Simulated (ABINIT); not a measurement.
A calculation with ABINIT 10.8.3 (patched build) of ZrTiN2 (native input, structure from a POSCAR):

run.abi

```
pp_dirpath "./"
pseudos "Zr.GGA_PBE-JTH.xml, Ti.GGA_PBE-JTH.xml, N.GGA_PBE-JTH.xml"

structure "poscar:POSCAR"
natom 4

ecut 26.0
pawecutdg 48.0

kptopt 1
ngkpt 8 8 6
nshiftk 1
shiftk 0.0 0.0 0.0

ixc 11

nband 21
occopt 3
tsmear 0.05 eV

nstep 100
tolvrs 1.0e-9

iomode 3
prtwf 0
prteig 0
prtebands 0
enunit 2
prtden 1
prtvha 1
prtvclmb 1
prtpot 1
```

File POSCAR:

```
ZrTiN2
1.0
    3.1587430000      0.0000000000      0.0000000000
    0.0000000000      3.1587430000      0.0000000000
    0.0000000000      0.0000000000      4.4596630000
Zr Ti N
1 1 2
Direct
    0.0000000000      0.0000000000      0.0000000000  Zr
    0.5000000000      0.5000000000      0.5000000000  Ti
    0.5000000000      0.5000000000      0.0000000000  N
    0.0000000000      0.0000000000      0.5000000000  N
```

Potentials or basis: JTH PAW PBE v2.0.

Run with:

```bash
$ abinit run.abi > log 2>&1
```

The cell comes from a database or a generator and needn't be the stable form of this composition.

**Question.** Write the same calculation in another form: ASE script, structure from a POSCAR.

**Answer.** As run:

File run.py:

```python
import json, os
import numpy as np
from ase.units import GPa
from ase.calculators.abinit import Abinit, AbinitProfile
from ase.io import read

atoms = read('POSCAR')

profile = AbinitProfile(command='abinit', pp_paths=[os.path.abspath('pseudos')])
params = dict(
    pps='pawxml', xc='PBE',
    ecut=707.496,
    pawecutdg=1306.1465,
    kptopt=1,
    ngkpt=[8, 8, 6],
    nshiftk=1,
    shiftk=[0.0, 0.0, 0.0],
    ixc=11,
    nband=21,
    occopt=3,
    tsmear=0.05,
    nstep=100,
    tolvrs=1e-09,
    prtwf=0,
    prtden=0,
)

atoms.calc = Abinit(profile=profile, directory='run', **params)
energy = atoms.get_potential_energy()
forces = atoms.get_forces()
stress = atoms.get_stress()
print(f'energy {energy:.6f} eV')
print('forces (eV/A)')
print(np.round(forces, 5))
print('stress (GPa, Voigt, tension positive)', np.round(stress / GPa, 4))
json.dump(dict(energy=energy, forces=forces.tolist(), stress=stress.tolist(), cell=atoms.cell.tolist(), frac=atoms.get_scaled_positions(wrap=False).tolist()), open('results.json', 'w'))
```

The input POSCAR:

```
ZrTiN2
1.0
    3.1587430000      0.0000000000      0.0000000000
    0.0000000000      3.1587430000      0.0000000000
    0.0000000000      0.0000000000      4.4596630000
Zr Ti N
1 1 2
Direct
    0.0000000000      0.0000000000      0.0000000000
    0.5000000000      0.5000000000      0.5000000000
    0.5000000000      0.5000000000      0.0000000000
    0.0000000000      0.0000000000      0.5000000000
```

Potentials or basis: JTH PAW PBE v2.0.

Run with:

```sh
$ python run.py
```

Both were run:

|  | native input, structure from a POSCAR | ASE script, structure from a POSCAR |
| --- | --- | --- |
| Pressure | -2.6 GPa | -2.6 GPa |
| Band gap on the k mesh | none (metal or under the smearing width) | none (metal or under the smearing width) |
| Valence electrons inside the program's atomic spheres | Zr 9.11; Ti 10.19; N 2.56, 2.53 | Zr 9.11; Ti 10.19; N 2.56, 2.53 |

Keys that steer only the numerical path or the files written may differ.

Timing: of two timed runs behind this (PBE single point; inputs of 4 atoms), the shorter took 66 s of wall time and the longer 68 s, on one thread of Intel Xeon 6975P-C (Granite Rapids). The hosts were shared with other jobs, which can slow a run.
